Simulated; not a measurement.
## What DFT gives for NbPO$_{5}$

```
CELL_PARAMETERS angstrom
6.47223 0.00000 0.00000
0.00000 6.47223 0.00000
0.00000 0.00000 4.15656
ATOMIC_POSITIONS crystal
Nb 0.25000 0.25000 0.78260
Nb 0.75000 0.75000 0.21740
P 0.25000 0.75000 0.50000
P 0.75000 0.25000 0.50000
O 0.25000 0.25000 0.20740
O 0.75000 0.75000 0.79260
O 0.74220 0.44530 0.28650
O 0.05470 0.74220 0.28650
O 0.75780 0.05470 0.28650
O 0.44530 0.75780 0.28650
O 0.25780 0.55470 0.71350
O 0.94530 0.25780 0.71350
O 0.24220 0.94530 0.71350
O 0.55470 0.24220 0.71350
```

The numbers come from plane-wave PAW DFT: PBEsol, no spin polarisation, 420 eV, 4×4×6 Γ-centred k points, fermi-dirac occupations (width 0.1 eV). Nothing was relaxed.

**Charges.** Bader charges in e: Nb +2.78, P +3.78, O -1.39 to -0.99. In the mean P gives up most and O takes most.
**Electronic structure.** The gap is 3.25 eV, indirect (the least direct gap found is 3.53 eV).
**Stress.** The pressure is -4.0 GPa (compression positive), so with the atoms held at these fractions the cell would first shrink.
**Band edges.** Within 0.7 eV of the edges, the states project mainly on O p (98 %) below the gap and on Nb d (70 %) and O p (21 %) above it.

Origin: a database entry at a rescaled volume.

The run behind this (14 atoms in its input) took 1.7 min (wall time) on one thread (processor not recorded). The program was a development build.
